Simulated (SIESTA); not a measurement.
Crystal: CuI.

```
I Cu
1.0
     4.31000    0.00000    0.00000
    -2.15500    3.73257    0.00000
     0.00000    0.00000    7.09000
I Cu
2 2
Direct
  0.66667 0.33333 0.88500
  0.33333 0.66667 0.38500
  0.66667 0.33333 0.50000
  0.33333 0.66667 0.00000
```

Measurements of this composition are mostly on another form, of space group No. 216.

Base run:

* Program: SIESTA 5.4.2
* Functional: LDA
* Potentials or basis: PseudoDojo 0.4 standard (LDA files)
* Basis: DZP (energy shift 0.003 Ry; two zetas on semicore shells)
* Grid cutoff: 800 Ry
* Energy shift: 0.003 Ry
* k mesh: 7 × 7 × 4
* Occupations: fermi-dirac, width 0.05 eV
* Spin: no spin polarisation

Its results: band gap on the k mesh 1.45 eV, direct; pressure -4.2 GPa; largest force 0.175 eV/Å.

Q: The run is repeated on the same cell with these changes: functional from LDA to PBEsol; potentials or basis from PseudoDojo 0.4 standard (LDA files) to PseudoDojo 0.4 standard (PBEsol files). What comes out?

A: Band gap on the k mesh 1.54 eV, direct; pressure -2.4 GPa; largest force 0.193 eV/Å.

Caveats: short orbitals over semicore shells can move pressures by several GPa; spin-orbit coupling is left out, which moves the levels of the heavy elements; the basis of atomic orbitals isn't converged, which shifts pressures, moduli and gaps.

Wall times with 4 atoms in the input: LDA band structure, 41 s; PBEsol band structure, 47 s. They ran on one thread of Arm Neoverse V1. Launch command: `siesta < CuI.fdf > CuI.out 2>&1`. This isn't a like-for-like benchmark. The hosts were shared with other jobs.
